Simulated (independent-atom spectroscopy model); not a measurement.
k-ratios are calculated against notional pure-element standards by Monte Carlo with 8000 tracks; absorption is included, secondary fluorescence is not, and H to Be give no line.

**Question.** At 5 keV and take-off angle 40° a compound of density 3.921 g/cm³ gives the k-ratios Al Kα 0.194, Se Lα 0.769. It holds only these elements. What is its simplest formula?

**Answer.** The composition follows by iterating the matrix correction: Al₂Se₃, with mass fractions Al 18.5 %, Se 81.5 %. The matrix corrections, mass fraction over k-ratio, are Al 0.96, Se 1.06; the escaping fractions of the generated X-rays are Al 0.84, Se 0.96.

Run: 0.19 s of CPU time on 1 thread of Intel(R) Xeon(R) Processor @ 2.60GHz (shared host), peak memory 0.87 GiB. The time includes the standards where they had not yet been cached.
